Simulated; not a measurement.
## BRu: course of a relaxation

All numbers below come from DFT PBEsol, scalar-relativistic, plane waves, PAW. (420 eV cutoff, 16×16×16 k-mesh, Gaussian smearing of 0.10 eV, no spin polarisation)

What was changed in AlRu: Al → B on all its sites, cell and atoms relaxed.

Command:

```bash
dft run input.yaml --threads 1 --pin off --max-ram 2560MiB --backend cpu --events-out ev --progress --plain --runs-dir out
```

Input:

```yaml
crystal:
  lattice:
    - [2.6949941625, 0.0, 0.0]
    - [0.0, 2.6949941625, 0.0]
    - [0.0, 0.0, 2.6949941625]
  atoms:
    - { symbol: B, position: [0.0, 0.0, 0.0] }
    - { symbol: Ru, position: [0.5, 0.5, 0.5] }
basis:
  ecutwfc: 420
kpoints:
  mp_grid: { grid: [16, 16, 16] }
hamiltonian:
  xc: pbesol
scf:
  occupations: { method: gaussian, width: 0.1 }
output:
  forces: true
  stress: true
  eigenvalues: true
relax:
  adjacent_minimum: "off"
  f_tol: 0.01
  max_steps: 60
  cell: { stress_tol: 0.1 }
```

F is the free energy. Steps run on the plane waves of an earlier cell, but the last one, and at times one on the way, on a freshly chosen basis, so a repeated geometry can differ a little in energy.

Steps:

```csv
step,F − F(1) (eV),largest force component (eV/Å),V (Å³/atom),P (GPa)
1,0.0000,0.000,9.787,-8.80
2,-0.0139,0.000,9.459,2.58
3,-0.0149,0.000,9.532,-0.12
4,-0.0149,0.000,9.528,0.00
5,-0.0146,0.000,9.528,-0.01
```

Relaxed structure:

```yaml
crystal:
  lattice:
    - [2.67107, 0.00000, 0.00000]
    - [0.00000, 2.67107, 0.00000]
    - [0.00000, 0.00000, 2.67107]
  atoms:
    - { symbol: B, position: [0.00000, 0.00000, 0.00000] }
    - { symbol: Ru, position: [0.50000, 0.50000, 0.50000] }
```

The structure is cubic, space group Pm-3m (No. 221). Conventional cell: a = 2.671 Å, b = 2.671 Å, c = 2.671 Å, α = 90.00°, β = 90.00°, γ = 90.00°. B (site symmetry m-3m) is surrounded by 8 Ru at 2.31 Å. Ru (site symmetry m-3m) is surrounded by 8 B at 2.31 Å.

The run converged. It took 13 s on 1 thread of Arm Neoverse V2, on a shared host, peak memory 0.33 GiB.